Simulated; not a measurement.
# Does relaxation matter for the field gradients of AgBr with Na replacing Ag?

Start: a supercell of AgBr (rock salt type, Fm-3m) built from a Materials Project structure (computed, not necessarily an observed phase), with all atoms left at the host's positions.

```cif
data_NaAg26Br27
_symmetry_space_group_name_H-M 'Fm-3m'
_symmetry_Int_Tables_number 225
_cell_length_a 17.3530
_cell_length_b 17.3530
_cell_length_c 17.3530
_cell_angle_alpha 90.000
_cell_angle_beta 90.000
_cell_angle_gamma 90.000
loop_
_atom_site_label
_atom_site_type_symbol
_atom_site_symmetry_multiplicity
_atom_site_Wyckoff_symbol
_atom_site_fract_x
_atom_site_fract_y
_atom_site_fract_z
Na Na 4 a 0.0000 0.0000 0.0000
Ag2 Ag 48 h 0.1667 0.1667 0.0000
Ag5 Ag 32 f 0.3333 0.1667 0.1667
Ag15 Ag 24 e 0.5000 0.5000 0.3333
Br28 Br 32 f 0.1667 0.1667 0.1667
Br30 Br 24 e 0.5000 0.5000 0.1667
Br32 Br 48 i 0.5000 0.3333 0.3333
Br41 Br 4 b 0.5000 0.5000 0.5000
```

One atom of each set is listed; the run and its k-mesh use a cell of 54 atoms with edges of 12.27, 12.27, 12.27 Å.

The numbers come from a DFT calculation (PBE, plane waves and PAW, scalar-relativistic, 420 eV cutoff, Γ-centred 2×2×2 k-points, Fermi–Dirac smearing 0.01 eV).

The largest force at the start is 0.15 eV/Å. Relaxing the ions at fixed cell moves them by 0.048 Å at most (atom 30, Br) and 0.017 Å rms.

| site | moved (Å) | first shell before | first shell after | V_zz before (10²¹ V/m²) | η before |
| --- | --- | --- | --- | --- | --- |
| Na | 0.000 | 6 Br at 2.89 Å | 6 Br at 2.94 Å | 0.00 | – |
| Ag2 | 0.002 | 6 Br at 2.89 Å | 6 Br at 2.89 Å | -0.014 | 0.13 |
| Ag5 | 0.000 | 6 Br at 2.89 Å | 6 Br at 2.89 Å | <0.005 | – |
| Ag15 | 0.019 | 6 Br at 2.89 Å | 6 Br at 2.86–2.90 Å | -0.16 | 0.00 |
| Br28 | 0.000 | 6 Ag at 2.89 Å | 6 Ag at 2.89 Å | 0.030 | 0.00 |
| Br30 | 0.048 | 5 Ag at 2.89 Å, 1 Na at 2.89 Å | 5 Ag at 2.86–2.89 Å, 1 Na at 2.94 Å | -6.61 | 0.00 |
| Br32 | 0.005 | 6 Ag at 2.89 Å | 6 Ag at 2.89–2.90 Å | -0.091 | 0.12 |

Problem. How do the gradients change?

Solution. 

```json
{"site": "Na", "V_zz after": "0.00", "η after": "–", "change of V_zz": "0.00"}
{"site": "Ag2", "V_zz after": "0.11", "η after": "0.95", "change of V_zz": "+0.13"}
{"site": "Ag5", "V_zz after": "0.026", "η after": "0.00", "change of V_zz": "+0.03"}
{"site": "Ag15", "V_zz after": "-0.50", "η after": "0.00", "change of V_zz": "-0.34"}
{"site": "Br28", "V_zz after": "0.18", "η after": "0.00", "change of V_zz": "+0.15"}
{"site": "Br30", "V_zz after": "-5.99", "η after": "0.00", "change of V_zz": "+0.62"}
{"site": "Br32", "V_zz after": "-0.55", "η after": "0.23", "change of V_zz": "-0.45"}
```

The largest change of V_zz is on Br30, from -6.61 to -5.99. In per cent, |V_zz| changes by -9 on Br (all sites that start above 0.5). Other sites without a gradient aren't listed.

The defect repeats with the cell of 54 atoms, so it feels its images: sites between two images don't show the values beside a lone defect, and zeros or small values of η there can come from the images' arrangement. Without spin–orbit coupling (the program notes it for Ag) the gradients can shift by some per cent, and by up to a factor of two, as the program warns. With a gap of 0.7 eV on this mesh, small gradients can still move by 0.1 × 10²¹ V/m² or more as the k-mesh gets denser.
Before: The neighbours have not yet relaxed around the defect (largest force 0.15 eV/Å), so a real crystal will differ.
After: The relaxation keeps the site symmetry m-3m of the start, so the impurity can't leave its site; a start off the site could end lower.

Of two timed runs behind this (inputs of 54 atoms), the shorter took 35 s of wall time and the longer 69 s, on 4 threads of Intel Xeon Platinum 8375C (Ice Lake). Launch command: `dft run input.yaml --threads 4 --pin off --max-ram 8192MiB --backend cpu --events-out ev --progress --plain --runs-dir out`. The machines were shared, so the times are rough. The program was a development build.
